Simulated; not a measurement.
The system is SbAs.

```
CELL_PARAMETERS angstrom
2.03271 1.17359 3.71659
-2.03271 1.17359 3.71659
0.00000 -2.34718 3.71659
ATOMIC_POSITIONS crystal
Sb 0.77090 0.77090 0.77090
As 0.22910 0.22910 0.22910
```

The cell is a database's computed one.

* Program: an electronic-structure code
* Task: single point
* Functional: PBE
* Potentials or basis: built-in PAW
* Cutoff: 420 eV (not typed: the program's choice for these potentials)
* k mesh: 8 × 8 × 8
* Occupations: fermi-dirac, width 0.05 eV
* Spin: no spin polarisation

On this cell: pressure 1.1 GPa; largest force 0.162 eV/Å; band gap on the k mesh none (metal or under the smearing width).

The same run follows on a disturbed copy (atoms moved at random, drawn with an rms of 0.05 Å):

```
Sb As
1.0
     2.03271    1.17359    3.71659
    -2.03271    1.17359    3.71659
     0.00000   -2.34718    3.71659
Sb As
1 1
Direct
  0.77321 0.74806 0.78539
  0.22505 0.23383 0.22833
```

What does the disturbed cell give?

The energy (extrapolated to zero smearing) moves by +6.9 meV/atom; pressure 0.9 GPa; largest force 0.362 eV/Å; band gap on the k mesh none (metal or under the smearing width).

Forces in eV/Å, atoms in the order of the input:
```
Sb  -0.277  0.218 -0.082
As   0.277 -0.218  0.082
```

Stress tensor (GPa, compression positive):
```
 1.66 -0.57  1.28
-0.57  0.85 -1.04
 1.28 -1.04  0.22
```

Time and hardware: of two timed runs behind this (PBE single point; inputs of 2 atoms), the shorter took 4 s of wall time and the longer 20 s, on one thread of Intel Xeon at 2.3 GHz. Launch command: `dft run input.yaml --threads 1 --pin off --max-ram 3584MiB --backend cpu --events-out ev --progress --plain --runs-dir out`. The hosts were shared, and the program was a development build.
